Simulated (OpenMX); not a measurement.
# Au in OpenMX: reference runs

Aim: a first look at Au with PBE, on the cell as given.

Everything below comes from runs of OpenMX 3.8.5. Logs are shortened: lines on timing, memory, paths and dates and some standing lists are left out, and cuts for length are marked.

### 1 The cell of the first run

The cell holds a slab with vacuum, 5 atoms: a = 2.893 Å, b = 2.893 Å, c = 24.448 Å, α = 90.00°, β = 90.00°, γ = 120.00°.

### 2 Single point, PBE (the (1 1 1) slab of Au, cut from the database cell, not relaxed)

File Au.dat:

```
System.CurrrentDirectory             ./
System.Name                          Au
DATA.PATH                            ./DFT_DATA13
level.of.stdout                      1
level.of.fileout                     1
Species.Number                       2
<Definition.of.Atomic.Species
  Au  Au7.0-s3p2d2f1         Au_PBE13
  E   H7.0-s2p1              E
Definition.of.Atomic.Species>

Atoms.Number                         7
Atoms.SpeciesAndCoordinates.Unit     FRAC
<Atoms.SpeciesAndCoordinates
    1  Au    0.6666666667    0.3333333333    0.3067765742   8.500  8.500
    2  Au    0.3333333333    0.6666666667    0.4033882871   8.500  8.500
    3  Au    0.0000000000    0.0000000000    0.5000000000   8.500  8.500
    4  Au    0.6666666667    0.3333333333    0.5966117129   8.500  8.500
    5  Au    0.3333333333    0.6666666667    0.6932234258   8.500  8.500
    6  E     0.3333333333    0.6666666667    0.7832112209   0.000  0.000
    7  E     0.6666666667    0.3333333333    0.2167887791   0.000  0.000
Atoms.SpeciesAndCoordinates>

Atoms.UnitVectors.Unit               Ang
<Atoms.UnitVectors
     2.8927738418   -0.0000000000   -0.0000000000
    -1.4463869209    2.5052156344    0.0000000000
     0.0000000000    0.0000000000   24.4477598050
Atoms.UnitVectors>

scf.XcType                           GGA-PBE
scf.SpinPolarization                 off
scf.ElectronicTemperature            580.226
scf.energycutoff                     400.0
scf.maxIter                          100
scf.EigenvalueSolver                 band
scf.Kgrid                            11 11 1
scf.Mixing.Type                      rmm-diisk
scf.Init.Mixing.Weight               0.05
scf.Min.Mixing.Weight                0.001
scf.Max.Mixing.Weight                0.3
scf.Mixing.History                   25
scf.Mixing.StartPulay                8
scf.criterion                        1.0e-8
MD.Type                              nomd
```

Potentials or basis: OpenMX 2013 PBE set, Au7.0-s3p2d2f1, grid cutoff 400 Ry.

Started as:

```bash
openmx Au.dat -nt 1 > Au.std
```

Au.out:

```text
Required cutoff energy (Ryd) for 3D-grids = 400.0000
      Used cutoff energy (Ryd) for 3D-grids = 396.3276, 396.3276, 399.6857
  Num. of grids of a-, b-, and c-axes = 30, 30, 294

  Num.Grid1.    30
  Num.Grid2.    30
  Num.Grid3.   294

  Cell_Volume =   1195.625509354251 (Bohr^3)
  GridVol     =      0.004518614926 (Bohr^3)
  Cell vectors (bohr) of the grid cell (gtv)
    gtv_a =  0.182218330264, -0.000000000000, -0.000000000000
    gtv_b = -0.091109165132,  0.157805703044,  0.000000000000
    gtv_c =  0.000000000000,  0.000000000000,  0.157141384578
    |gtv_a| =  0.182218330264
    |gtv_b| =  0.182218330264
    |gtv_c| =  0.157141384578

***********************************************************

***********************************************************
                  SCF history at MD= 1
***********************************************************

   SCF=   1  NormRD=  1.000000000000  Uele= -80.649677632560
   SCF=   2  NormRD=  1.854660851370  Uele= -81.602400001199
   SCF=   3  NormRD=  1.827123022777  Uele= -81.648115164023
   SCF=   4  NormRD=  1.129597951025  Uele= -82.846858402659
   SCF=   5  NormRD=  0.743078079684  Uele= -83.520922490148
   SCF=   6  NormRD=  0.511800947709  Uele= -83.915537167425
   SCF=   7  NormRD=  0.363571489464  Uele= -84.157523679346
   SCF=   8  NormRD=  0.263530988237  Uele= -84.313573965922
   SCF=   9  NormRD=  0.096013876385  Uele= -84.975111740167
   SCF=  10  NormRD=  0.247468404846  Uele= -84.740551906217
   SCF=  11  NormRD=  0.021807723870  Uele= -85.002247869699
   SCF=  12  NormRD=  0.010345833483  Uele= -85.063675384373
   SCF=  13  NormRD=  0.003903364584  Uele= -85.085167862714
   SCF=  14  NormRD=  0.000616413488  Uele= -85.086474880579
   SCF=  15  NormRD=  0.000198238802  Uele= -85.086822325021
   SCF=  16  NormRD=  0.000125928097  Uele= -85.087139820971
   SCF=  17  NormRD=  0.000696349809  Uele= -85.087136132520
   SCF=  18  NormRD=  0.000008031908  Uele= -85.087127257969
   SCF=  19  NormRD=  0.000001046561  Uele= -85.087135959637
   SCF=  20  NormRD=  0.000000163151  Uele= -85.087134793003
   SCF=  21  NormRD=  0.000000041770  Uele= -85.087134504399
   SCF=  22  NormRD=  0.000000053846  Uele= -85.087134503705

***********************************************************
        Total energy (Hartree) at MD = 1
***********************************************************

  Uele.        -85.087134503705

  Ukin.        197.276589475605
  UH0.       -5715.015338172549
  UH1.           0.037841595293
  Una.        -146.058755305480
  Unl.         -56.608266035093
  Uxc0.        -39.058143369666
  Uxc1.        -39.058143369666
  Ucore.      5270.655338680677
  Uhub.          0.000000000000
  Ucs.           0.000000000000
  Uzs.           0.000000000000
  Uzo.           0.000000000000
  Uef.           0.000000000000
  UvdW           0.000000000000
  Utot.       -527.828876500881

  Note:
[... 19 lines left out ...]
  (see also PRB 72, 045121(2005) for the energy contributions)

  Chemical potential (Hartree)      -0.165750010518

***********************************************************
           Eigenvalues (Hartree) of SCF KS-eq.
***********************************************************

   Chemical Potential (Hatree) =  -0.16575001051789
   Number of States            =  84.99999999999999
   Eigenvalues
              Up-spin           Down-spin

   kloop=0
   k1=  -0.45454 k2=  -0.45455 k3=   0.00000

    1   -2.26650073176675  -2.26650073176675
    2   -2.26464396816996  -2.26464396816996
    3   -2.26303972315831  -2.26303972315831
    4   -2.26215201342793  -2.26215201342793
    5   -2.26172459800333  -2.26172459800333
    6   -2.26038148075396  -2.26038148075396
[... 44 lines left out ...]
   51    0.14943914223037   0.14943914223037
   52    0.17674997364600   0.17674997364600
   [... 88 higher levels ...]
[... 54 lines left out ...]
   51    0.12610636299050   0.12610636299050
   52    0.15160432779019   0.15160432779019
   [... 88 higher levels ...]

   [... 58 further k-points ...]

   kloop=60
   k1=   0.00000 k2=  -0.00000 k3=   0.00000

    1   -2.26568163229596  -2.26568163229596
    2   -2.26119562819548  -2.26119562819548
    3   -2.26011487811222  -2.26011487811222
    4   -2.26009174217075  -2.26009174217075
    5   -2.25927039408298  -2.25927039408298
    6   -2.25689819550593  -2.25689819550593
[... 44 lines left out ...]
   51    0.30541186065744   0.30541186065744
   52    0.37594653432096   0.37594653432096
   [... 88 higher levels ...]

***********************************************************
                   Mulliken populations
***********************************************************

  Total spin moment (muB)   0.000000000

                    Up spin      Down spin     Sum           Diff
      1   Au      8.490865850  8.490865850  16.981731699   0.000000000
      2   Au      8.496419126  8.496419126  16.992838251   0.000000000
      3   Au      8.496863365  8.496863365  16.993726729   0.000000000
      4   Au      8.496419117  8.496419117  16.992838233   0.000000000
      5   Au      8.490865855  8.490865855  16.981731711   0.000000000
      6    E      0.014283344  0.014283344   0.028566688   0.000000000
      7    E      0.014283344  0.014283344   0.028566688   0.000000000

 Sum of MulP: up   =    42.50000 down          =    42.50000
              total=    85.00000 ideal(neutral)=    85.00000

  Decomposed Mulliken populations

    1   Au          Up spin      Down spin     Sum           Diff
            multiple
  s           0    0.411009972  0.411009972   0.822019945   0.000000000
   sum over m      0.411009972  0.411009972   0.822019945   0.000000000
  s           1   -0.003593964 -0.003593964  -0.007187929   0.000000000
   sum over m     -0.003593964 -0.003593964  -0.007187929   0.000000000
  s           2    0.001176391  0.001176391   0.002352783   0.000000000
   sum over m      0.001176391  0.001176391   0.002352783   0.000000000
   sum over m+mul  0.408592399  0.408592399   0.817184799   0.000000000
  px          0    0.990632874  0.990632874   1.981265748   0.000000000
  py          0    0.990627916  0.990627916   1.981255832   0.000000000
  pz          0    0.992285497  0.992285497   1.984570994   0.000000000
   sum over m      2.973546288  2.973546288   5.947092575   0.000000000
  px          1    0.110003256  0.110003256   0.220006511   0.000000000
  py          1    0.110066881  0.110066881   0.220133761   0.000000000
  pz          1    0.067982898  0.067982898   0.135965796   0.000000000
   sum over m      0.288053034  0.288053034   0.576106068   0.000000000
   sum over m+mul  3.261599322  3.261599322   6.523198643   0.000000000
  d3z^2-r^2   0    0.959322666  0.959322666   1.918645331   0.000000000
  dx^2-y^2    0    0.942148338  0.942148338   1.884296676   0.000000000
  dxy         0    0.942361386  0.942361386   1.884722772   0.000000000
  dxz         0    0.964884985  0.964884985   1.929769970   0.000000000
  dyz         0    0.964870744  0.964870744   1.929741488   0.000000000
   sum over m      4.773588119  4.773588119   9.547176237   0.000000000
  d3z^2-r^2   1   -0.000531205 -0.000531205  -0.001062409   0.000000000
  dx^2-y^2    1    0.002575430  0.002575430   0.005150859   0.000000000
  dxy         1    0.002590856  0.002590856   0.005181712   0.000000000
  dxz         1    0.001253373  0.001253373   0.002506745   0.000000000
  dyz         1    0.001243979  0.001243979   0.002487958   0.000000000
   sum over m      0.007132433  0.007132433   0.014264865   0.000000000
   sum over m+mul  4.780720551  4.780720551   9.561441102   0.000000000
  f5z^2-3r^2  0    0.007139484  0.007139484   0.014278967   0.000000000
  f5xz^2-xr^2 0    0.003961406  0.003961406   0.007922812   0.000000000
  f5yz^2-yr^2 0    0.003970753  0.003970753   0.007941507   0.000000000
  fzx^2-zy^2  0    0.005072552  0.005072552   0.010145105   0.000000000
  fxyz        0    0.005079897  0.005079897   0.010159793   0.000000000
  fx^3-3*xy^2 0    0.005216818  0.005216818   0.010433635   0.000000000
  f3yx^2-y^3  0    0.009512668  0.009512668   0.019025336   0.000000000
   sum over m      0.039953578  0.039953578   0.079907155   0.000000000
   sum over m+mul  0.039953578  0.039953578   0.079907155   0.000000000

    2   Au          Up spin      Down spin     Sum           Diff
            multiple
  s           0    0.367332417  0.367332417   0.734664833   0.000000000
   sum over m      0.367332417  0.367332417   0.734664833   0.000000000
  s           1   -0.002796313 -0.002796313  -0.005592626   0.000000000
   sum over m     -0.002796313 -0.002796313  -0.005592626   0.000000000
  s           2    0.003392711  0.003392711   0.006785421   0.000000000
   sum over m      0.003392711  0.003392711   0.006785421   0.000000000
   sum over m+mul  0.367928814  0.367928814   0.735857629   0.000000000
  px          0    0.989538061  0.989538061   1.979076122   0.000000000
  py          0    0.989532404  0.989532404   1.979064807   0.000000000
  pz          0    0.989673146  0.989673146   1.979346291   0.000000000
   sum over m      2.968743610  2.968743610   5.937487220   0.000000000
  px          1    0.115754492  0.115754492   0.231508985   0.000000000
  py          1    0.115763264  0.115763264   0.231526528   0.000000000
[... 134 lines left out ...]
  dxy         1    0.002590856  0.002590856   0.005181712   0.000000000
  dxz         1    0.001253373  0.001253373   0.002506745   0.000000000
  dyz         1    0.001243979  0.001243979   0.002487958   0.000000000
   sum over m      0.007132433  0.007132433   0.014264865   0.000000000
   sum over m+mul  4.780720554  4.780720554   9.561441108   0.000000000
  f5z^2-3r^2  0    0.007139484  0.007139484   0.014278967   0.000000000
  f5xz^2-xr^2 0    0.003961406  0.003961406   0.007922812   0.000000000
  f5yz^2-yr^2 0    0.003970753  0.003970753   0.007941507   0.000000000
  fzx^2-zy^2  0    0.005072552  0.005072552   0.010145105   0.000000000
  fxyz        0    0.005079897  0.005079897   0.010159793   0.000000000
  fx^3-3*xy^2 0    0.005216818  0.005216818   0.010433635   0.000000000
  f3yx^2-y^3  0    0.009512668  0.009512668   0.019025336   0.000000000
   sum over m      0.039953578  0.039953578   0.079907155   0.000000000
   sum over m+mul  0.039953578  0.039953578   0.079907155   0.000000000

    6    E          Up spin      Down spin     Sum           Diff
            multiple
  s           0    0.007933536  0.007933536   0.015867072   0.000000000
   sum over m      0.007933536  0.007933536   0.015867072   0.000000000
  s           1    0.004616988  0.004616988   0.009233976   0.000000000
   sum over m      0.004616988  0.004616988   0.009233976   0.000000000
   sum over m+mul  0.012550524  0.012550524   0.025101047   0.000000000
  px          0    0.001872050  0.001872050   0.003744101   0.000000000
  py          0    0.001871625  0.001871625   0.003743249   0.000000000
  pz          0   -0.002010855 -0.002010855  -0.004021709   0.000000000
   sum over m      0.001732820  0.001732820   0.003465641   0.000000000
   sum over m+mul  0.001732820  0.001732820   0.003465641   0.000000000

    7    E          Up spin      Down spin     Sum           Diff
            multiple
  s           0    0.007933536  0.007933536   0.015867072   0.000000000
   sum over m      0.007933536  0.007933536   0.015867072   0.000000000
  s           1    0.004616988  0.004616988   0.009233975   0.000000000
   sum over m      0.004616988  0.004616988   0.009233975   0.000000000
   sum over m+mul  0.012550524  0.012550524   0.025101047   0.000000000
  px          0    0.001872050  0.001872050   0.003744101   0.000000000
  py          0    0.001871625  0.001871625   0.003743249   0.000000000
  pz          0   -0.002010855 -0.002010855  -0.004021709   0.000000000
   sum over m      0.001732820  0.001732820   0.003465641   0.000000000
   sum over m+mul  0.001732820  0.001732820   0.003465641   0.000000000

***********************************************************
       xyz-coordinates (Ang) and forces (Hartree/Bohr)
***********************************************************

<coordinates.forces
  7
    1    Au     1.44639   0.83507   7.50000   0.000016107516  0.000102733710 -0.008833595548
    2    Au    -0.00000   1.67014   9.86194  -0.000001535924  0.000000860540  0.001327546551
    3    Au     0.00000   0.00000  12.22388   0.000000000006 -0.000000000000  0.000000002315
    4    Au     1.44639   0.83507  14.58582   0.000001535928 -0.000000860539 -0.001327547365
    5    Au    -0.00000   1.67014  16.94776  -0.000016107567 -0.000102733710  0.008833591536
    6     E    -0.00000   1.67014  19.14776   0.000000459684 -0.000000264791 -0.000183051543
    7     E     1.44639   0.83507   5.30000  -0.000000459643  0.000000264791  0.000183051543
coordinates.forces>

***********************************************************
       Fractional coordinates of the final structure
***********************************************************

     1     Au     0.66666666670000   0.33333333330000   0.30677657420000
     2     Au     0.33333333330000   0.66666666670000   0.40338828710000
     3     Au     0.00000000000000   0.00000000000000   0.50000000000000
     4     Au     0.66666666670000   0.33333333330000   0.59661171290000
     5     Au     0.33333333330000   0.66666666670000   0.69322342580000
     6      E     0.33333333330000   0.66666666670000   0.78321122090000
     7      E     0.66666666670000   0.33333333330000   0.21678877910000
```

Wall time 7.5 min (1 thread of Intel Xeon 6975P-C (Granite Rapids), shared host); peak memory 1.7 GiB.

What came out:

```
Free energy            : -14362.9758 eV
Largest force          : 0.454 eV/Å
Band gap on the k mesh : none (metal or under the smearing width)
Work function          : 5.07 eV
```

Forces in eV/Å, atoms in the order of the input:
```
Au   0.001  0.005 -0.454
Au   0.000  0.000  0.068
Au   0.000  0.000  0.000
Au   0.000  0.000 -0.068
Au  -0.001 -0.005  0.454
```

Caveat: the basis of atomic orbitals isn't converged, which shifts pressures, moduli and gaps. Spin-orbit coupling is left out, which matters for the levels of Au.
